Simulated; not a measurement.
ZnCdSe2:

```
CELL_PARAMETERS angstrom
4.15045 0.00000 0.00000
0.00000 4.15045 0.00000
0.00000 0.00000 5.96197
ATOMIC_POSITIONS crystal
Cd 0.00000 0.00000 0.00000
Se 0.50000 0.00000 0.27392
Se 0.00000 0.50000 0.72608
Zn 0.50000 0.50000 0.50000
```

The cell comes from a database or a generator and needn't be the stable form of this composition.

Base run:

```yaml
Program: an electronic-structure code
Functional: HSE06 form with a typed share of exact exchange
Potentials_or_basis: built-in PAW
Cutoff: "420 eV (not typed: the program's choice for these potentials)"
k_mesh: 4 × 4 × 3
Occupations: fermi-dirac, width 0.05 eV
Spin: no spin polarisation
```

Its results: band gap on the k mesh 1.82 eV, direct; pressure 0.6 GPa; largest force 0.097 eV/Å.

Question: The run is repeated on the same cell with these changes: share of exact exchange from 0.25 to 0.4. What comes out?

Answer: Band gap on the k mesh 2.50 eV, direct; pressure 0.1 GPa; largest force 0.135 eV/Å.

Caveats: odd divisions of the mesh miss points on the zone boundary, where band edges often lie, so the gap on the mesh can be too wide; the PAW data sets come from PBE, with cores solved anew for the run's functional, which leaves a small shift of forces and pressure; the thresholds are loose for stress.

Of two timed runs behind this (inputs of 4 atoms), the shorter took 62 s of wall time and the longer 79 s, on 2 threads of Intel Xeon at 2.7 GHz. Launch command: `dft run input.yaml --threads 2 --pin off --max-ram 5632MiB --backend cpu --events-out ev --progress --plain --runs-dir out`. The hosts were shared, so the times are rough. The program was a development build.
